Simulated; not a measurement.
A 5-atom cell of SrMg₂Bi₂ (P-3m1) from a materials database was relaxed with 4 functionals, cell and atoms free, the symmetry of the start kept (meshes: PBE 6×6×4, r2SCAN 6×6×4, PBEsol 6×6×4, LDA 6×6×4). No spin polarisation and no zero-point or thermal motion.

The PBEsol result:
```cif
data_structure
_symmetry_space_group_name_H-M 'P 1'
_symmetry_Int_Tables_number 1
_cell_length_a 4.7941
_cell_length_b 4.7941
_cell_length_c 7.8828
_cell_angle_alpha 90.000
_cell_angle_beta 90.000
_cell_angle_gamma 120.000
_cell_volume 156.90
loop_
_atom_site_label
_atom_site_type_symbol
_atom_site_fract_x
_atom_site_fract_y
_atom_site_fract_z
_atom_site_occupancy
Sr1 Sr 0.00000 0.00000 0.00000 1
Mg1 Mg 0.66667 0.33333 0.37372 1
Mg2 Mg 0.33333 0.66667 0.62628 1
Bi1 Bi 0.66667 0.33333 0.74991 1
Bi2 Bi 0.33333 0.66667 0.25009 1
```

Space group P-3m1 (No. 164), trigonal; a = 4.794 Å, c = 7.883 Å in the conventional setting, 31.38 Å³ an atom. Sr has 6 Bi at 3.40 Å; Mg has 4 Bi at 2.93–2.97 Å; Bi has 4 Mg at 2.93–2.97 Å and 3 Sr at 3.40 Å.

(1) Order the functionals by the relaxed volume, smallest first.
A. LDA
B. r2SCAN
C. PBE
D. PBEsol

(2) What lattice does r2SCAN give?

(3) What lattice does LDA give?

(4) Held at the r2SCAN cell, what mean stress do LDA and PBE find, and does its sign point to their own minimum?

Results:

(1) A (30.23 Å³/atom), D (31.38 Å³/atom), B (32.10 Å³/atom), C (32.73 Å³/atom).

(2) a = 4.817 Å, c = 7.988 Å; the volume differs by +2.3 % from PBEsol's. Sr is surrounded by 6 Bi at 3.44 Å; Mg is surrounded by 4 Bi at 2.94–2.96 Å; Bi is surrounded by 4 Mg at 2.94–2.96 Å and 3 Sr at 3.44 Å.

(3) a = 4.739 Å, c = 7.773 Å; the volume differs by -3.7 % from PBEsol's. Around Sr lie 6 Bi at 3.35 Å; around Mg lie 4 Bi at 2.90–2.93 Å; around Bi lie 4 Mg at 2.90–2.93 Å and 3 Sr at 3.35 Å.

(4) Yes. LDA -2.00 GPa, and its relaxed volume is -5.8 % from r2SCAN's; PBE +0.76 GPa, and its relaxed volume is +2.0 % from r2SCAN's. Compression counts positive, so a positive stress asks for a larger cell.

Wall time of the runs with 5 atoms in the input: LDA single point, 5 s; PBE band structure, 9 s; PBEsol relaxation, 14 s; PBE relaxation, 19 s; LDA relaxation, 21 s; r2SCAN relaxation, 36 s. They ran on 4 threads of Arm Neoverse N1. Launch command: `dft run input.yaml --threads 4 --pin off --max-ram 5529MiB --backend cpu --events-out ev --progress --plain --runs-dir out`. The times give a sense of scale, and aren't a controlled comparison. The hosts were shared, and the program was a development build.
